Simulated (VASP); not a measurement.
# BaTiO₃: 2 changes to a working input (Born charge from the Berry-phase polarisation)

BaTiO₃, P4mm (no. 99), 5 atoms in the cell. LDA, Born charge from Berry-phase polarisation; PAW potentials Ba_sv, Ti_sv, O (LDA set).

This input works:

INCAR.step1:
```
PREC     = Accurate       # precision mode
ENCUT    = 520            # plane-wave cutoff, eV
EDIFF    = 1E-8           # SCF threshold, eV
ISMEAR   = 0              # smearing method
SIGMA    = 0.02           # smearing width, eV
LREAL    = False          # projectors in reciprocal space
LASPH    = True           # aspherical terms in the spheres
ALGO     = Normal         # electronic algorithm
NELM     = 120            # most SCF steps
LWAVE    = False          # write WAVECAR
LCHARG   = False          # write CHGCAR
GGA      = CA             # functional
LEPSILON = True           # dielectric tensor by DFPT
KPAR     = 4             
```

INCAR.step2, as INCAR.step1 but for:
```
- EDIFF = 1E-8
- LEPSILON = True
- KPAR = 4
+ EDIFF = 1E-7
+ LCALCPOL = True
+ DIPOL = 0.127 0.213 0.319
+ KPAR = 1
```

KPOINTS.step1:
```
k-points
0
Gamma
  8 8 8
```

KPOINTS.step2:
```
Automatic mesh
0
Gamma
  6 6 6
  0 0 0
```

POSCAR.step1:
```
BaTiO3
1.0
    3.9415839924      0.0000000000      0.0000000000
    0.0000000000      3.9415839924      0.0000000000
    0.0000000000      0.0000000000      3.9908560688
Ba Ti O
1 1 3
Direct
    0.0000000000      0.0000000000      0.0018684665
    0.5000000000      0.5000000000      0.4889650378
    0.0000000000      0.5000000000      0.5148894691
    0.5000000000      0.0000000000      0.5148894691
    0.5000000000      0.5000000000      0.0223875576
```

POSCAR.step2:
```
BaO3Ti
 1.0000000000000000
     3.9415839923979279    0.0000000000000000    0.0000000000000000
     0.0000000000000000    3.9415839923979279    0.0000000000000000
     0.0000000000000000   -0.0000000000000000    3.9908560687585184
 Ba  Ti  O
   1   1   3
Direct
  0.0000000000000000  0.0000000000000000  0.0018684664633126
  0.5000000000000000  0.5000000000000000  0.4889650378403437
  0.0000000000000000  0.5000000000000000  0.5148894690720206
  0.5000000000000000  0.0000000000000000  0.5148894690720206
  0.4949258978018548  0.5000000000000000  0.0223875575523163
```

POSCAR.step3:
```
BaO3Ti
 1.0000000000000000
     3.9415839923979279    0.0000000000000000    0.0000000000000000
     0.0000000000000000    3.9415839923979279    0.0000000000000000
     0.0000000000000000   -0.0000000000000000    3.9908560687585184
 Ba  Ti  O
   1   1   3
Direct
  0.0000000000000000  0.0000000000000000  0.0018684664633126
  0.5000000000000000  0.5000000000000000  0.4889650378403437
  0.0000000000000000  0.5000000000000000  0.5148894690720206
  0.5000000000000000  0.0000000000000000  0.5148894690720206
  0.5050741021981451  0.5000000000000000  0.0223875575523163
```

Commands (each step's output is kept before the next begins):
```
cat potpaw_LDA.64/Ba_sv/POTCAR potpaw_LDA.64/Ti_sv/POTCAR potpaw_LDA.64/O/POTCAR > POTCAR
cp INCAR.step1 INCAR
cp KPOINTS.step1 KPOINTS
cp POSCAR.step1 POSCAR
mpirun -np 4 vasp_std > vasp.out
rm WAVECAR CHG
cp INCAR.step2 INCAR
cp KPOINTS.step2 KPOINTS
cp POSCAR.step2 POSCAR
mpirun -np 4 vasp_std > vasp.out
rm WAVECAR CHG
cp POSCAR.step3 POSCAR
mpirun -np 4 vasp_std > vasp.out
```

Change A:

```
(steps 2 and 3)
- KPAR = 1
+ KPAR = 2
```

Change B:

```
(steps 2 and 3)
- ISMEAR = 0
- SIGMA = 0.02
+ ISMEAR = -1
+ SIGMA = 1.0
```

How does each of the changed runs end?

## Answer

- A: The run ends normally, and stays near the working input's results: Born charge by displacement within 0.02 e.
- B: The calculation of the macroscopic polarization by means of the Berry-phase expressions (LCALCPOL=.TRUE.) requires your system to be insulating. This does not seem to be the case. VASP will skip this part of your job. Wide smearing, so the filled bands are not separate.

Berry phases are defined for full bands that a gap parts from the empty ones.

Timing: 4 timed runs behind this (inputs of 5 atoms; 1 unconverged or failed) lasted 18 min to 4.6 h of wall time each, on 4 MPI ranks of Intel Xeon Platinum 8375C (Ice Lake). Of these: LDA relaxation, 4.6 h. The hosts were shared with other jobs, which can slow a run.
